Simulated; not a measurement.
**NiI2 under changes of volume**

One of the cells (28.618 Å³/atom); the others are scaled copies at fixed shape and fractional positions:

```
I Ni
1.0
     1.94600    1.12352    6.54467
    -1.94600    1.12352    6.54467
     0.00000   -2.24705    6.54467
I Ni
2 1
Direct
  0.75000 0.75000 0.75000
  0.25000 0.25000 0.25000
  0.00000 0.00000 0.00000
```

* Program: an electronic-structure code
* Functional: r2SCAN
* Potentials or basis: built-in PAW
* Cutoff: 500 eV (not typed: the program's choice for these potentials)
* k mesh: 8 × 8 × 8
* Occupations: fermi-dirac, width 0.05 eV
* Spin: collinear spin, ferromagnetic start
* Starting moments: [0.0, 0.0, 1.0] μB

```csv
volume (Å³/atom),energy over the lowest point (meV/atom),pressure (GPa),gap on the mesh (eV),largest force (eV/Å)
26.901,17.37,3.3,0.57,0.509
27.473,7.78,2.1,0.64,0.603
28.046,?,?,?,?
28.618,0.00,0.1,0.75,0.767
29.191,1.04,-0.7,0.80,0.840
29.763,4.89,-1.4,0.85,0.906
30.335,11.28,-2.1,0.89,0.967
```

Task: What does the run at 28.046 Å³/atom give?

Result: Energy over the lowest point 2.12 meV/atom; pressure 1.1 GPa; gap on the mesh 0.70 eV; largest force 0.688 eV/Å.

Worked out: A Birch-Murnaghan fit of order 3 (a polynomial in V^(-2/3)) to the other rows has its minimum at 28.71 Å³/atom with B0 = V·E''(V) = 44 GPa and B' = 4.6 at fixed shape and positions, which overstates the stiffness. It gives 2.12 meV/atom at 28.046 Å³/atom, against the run's 2.12, and -dE/dV = 1.1 GPa, against 1.1. A straight line through the other rows of the gap, of slope 2.66 eV per unit of ln V, gives 0.69 eV, against the run's 0.70.

Energies are extrapolated to zero smearing.

Caveats: the magnetic or orbital state may not be the lowest; spin-orbit coupling is left out, which moves the levels of the heavy elements; the PAW data sets come from PBE, with cores solved anew for the run's functional, which leaves a small shift of forces and pressure.

A mesh can miss the band edges.

Timing: 7 timed runs behind this (r2SCAN single point; inputs of 3 atoms) took 50 to 60 s of wall time each (median 54 s), on 2 threads of Arm Neoverse V2. Launch command: `dft run input.yaml --threads 2 --pin off --max-ram 5632MiB --backend cpu --events-out ev --progress --plain --runs-dir out`. The hosts were shared with other jobs. The program was a development build.
